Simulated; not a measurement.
Crystal: Sn2Ir.

```
Ir Sn
1.0
     0.00000    3.16900    3.16900
     3.16900    0.00000    3.16900
     3.16900    3.16900    0.00000
Ir Sn
1 2
Cartesian
  0.0000 0.0000 0.0000
  4.7535 4.7535 4.7535
  1.5845 1.5845 1.5845
```

Base run:

* Program: an electronic-structure code
* Functional: LDA
* Potentials or basis: built-in PAW
* Cutoff: 420 eV (not typed: the program's choice for these potentials)
* k mesh: 7 × 7 × 7
* Occupations: fermi-dirac, width 0.05 eV
* Spin: no spin polarisation

Its results: band gap on the k mesh none (metal or under the smearing width); pressure -2.4 GPa.

**Question.** After a change of settings the same cell gave: band gap on the k mesh none (metal or under the smearing width); pressure 0.2 GPa. Which change was it?
A. functional from LDA to PBEsol
B. functional from LDA to RPBE
C. k mesh from 7 × 7 × 7 to 5 × 5 × 5; spin from no spin polarisation to spin-orbit coupling, no magnetisation; potential files from those of the base run to others of the same set

**Answer.** A.

PBEsol binds less tightly than LDA, so the same cell stands under more pressure.

Caveats: spin-orbit coupling is left out, which moves the levels of the heavy elements; the PAW data sets come from PBE, with cores solved anew for the run's functional, which leaves a small shift of forces and pressure.

Wall-clock times with 3 atoms in the input: LDA band structure, 5.5 s; RPBE band structure, 5.5 s; PBEsol band structure, 5.7 s; LDA band structure with spin-orbit coupling, 64 s. They ran on one thread of Intel Xeon at 2.3 GHz. Each time covers all that its run computed. The hosts were shared, and the program was a development build.
